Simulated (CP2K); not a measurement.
# SrNbO3 under changes of volume

One of the cells (13.481 Å³/atom); the others are scaled copies at fixed shape and fractional positions:

```
Nb Sr O
1.0
     4.06969    0.00000    0.00000
     0.00000    4.06969    0.00000
     0.00000    0.00000    4.06969
Nb Sr O
1 1 3
Direct
  0.00000 0.00000 0.00000
  0.50000 0.50000 0.50000
  0.50000 0.00000 0.00000
  0.00000 0.00000 0.50000
  0.00000 0.50000 0.00000
```

The cell comes from a database or a generator and needn't be the stable form of this composition.

* Program: CP2K 2026.2
* Functional: LDA
* Potentials or basis: GTH_POTENTIALS Nb GTH-PADE-q13, Sr GTH-PADE-q10, O GTH-PADE-q6; TZVP-MOLOPT-PBE-GTH basis
* Density cutoff: 8163 eV
* k mesh: 7 × 7 × 7
* Occupations: fermi-dirac, width 0.05 eV
* Spin: no spin polarisation

| volume (Å³/atom) | energy over the lowest point (meV/atom) | pressure (GPa) |
| --- | --- | --- |
| 12.672 | 0.19 | 2.3 |
| 12.942 | 0.00 | -2.0 |
| 13.211 | ? | ? |
| 13.481 | 19.21 | -9.2 |
| 13.750 | 37.37 | -12.2 |
| 14.020 | 60.25 | -14.9 |
| 14.290 | 87.44 | -17.3 |

Q: What does the run at 13.211 Å³/atom give?

A: Energy over the lowest point 6.58 meV/atom; pressure -5.8 GPa.

Worked out: A Birch-Murnaghan fit of order 3 (a polynomial in V^(-2/3)) to the other rows has its minimum at 12.81 Å³/atom with B0 = V·E''(V) = 204 GPa and B' = 4.6. It gives 6.56 meV/atom at 13.211 Å³/atom, against the run's 6.58, and -dE/dV = -5.8 GPa, against -5.8.

Energies are extrapolated to zero smearing.

Caveats: the basis of atomic orbitals isn't converged, which shifts pressures, moduli and gaps; an odd number of electrons without spin polarisation forces a metal; a magnetic or distorted state may lie lower.

Cost: 7 timed runs behind this (LDA single point; inputs of 5 atoms) took 22 to 38 s of wall time each (median 25 s), on 3 MPI ranks of Arm Neoverse V2. Launch command: `OMP_NUM_THREADS=1 mpirun -n 3 cp2k.psmp -i srnbo3_eos.inp -o srnbo3_eos.out`. The hosts were shared with other jobs, which can slow a run.
